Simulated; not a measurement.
# TaRu under changes of volume

One of the cells (16.185 Å³/atom); the others are scaled copies at fixed shape and fractional positions:

```
Ta Ru
1.0
     3.18700    0.00000    0.00000
     0.00000    3.18700    0.00000
     0.00000    0.00000    3.18700
Ta Ru
1 1
Direct
  0.50000 0.50000 0.50000
  0.00000 0.00000 0.00000
```

```yaml
Program: an electronic-structure code
Functional: HSE06
Potentials_or_basis: built-in PAW
Cutoff: "420 eV (not typed: the program's choice for these potentials)"
k_mesh: 6 × 6 × 6
Occupations: fermi-dirac, width 0.05 eV
Spin: no spin polarisation
```

```csv
volume (Å³/atom),energy over the lowest point (meV/atom),pressure (GPa)
15.214,6.53,6.5
15.538,0.00,0.4
15.861,5.12,-5.1
16.185,20.46,-9.9
16.509,?,?
16.833,78.26,-18.3
17.156,119.09,-21.9
```

What does the run at 16.509 Å³/atom give?

Energy over the lowest point 45.11 meV/atom; pressure -14.3 GPa.

Worked out: A Birch-Murnaghan fit of order 3 (a polynomial in V^(-2/3)) to the other rows has its minimum at 15.55 Å³/atom with B0 = V·E''(V) = 270 GPa and B' = 3.8. It gives 45.13 meV/atom at 16.509 Å³/atom, against the run's 45.11, and -dE/dV = -14.4 GPa, against -14.3.

Energies are extrapolated to zero smearing.

Caveats: the PAW data sets come from PBE, with cores solved anew for the run's functional, which leaves a small shift of forces and pressure; the thresholds are loose for stress.

Cost: 7 timed runs behind this (HSE06 single point; inputs of 2 atoms) took 15 to 30 s of wall time each (median 24 s), on one NVIDIA H100 GPU, with 2 threads of AMD EPYC 7R13 (Zen 3). The hosts were shared, and the program was a development build.
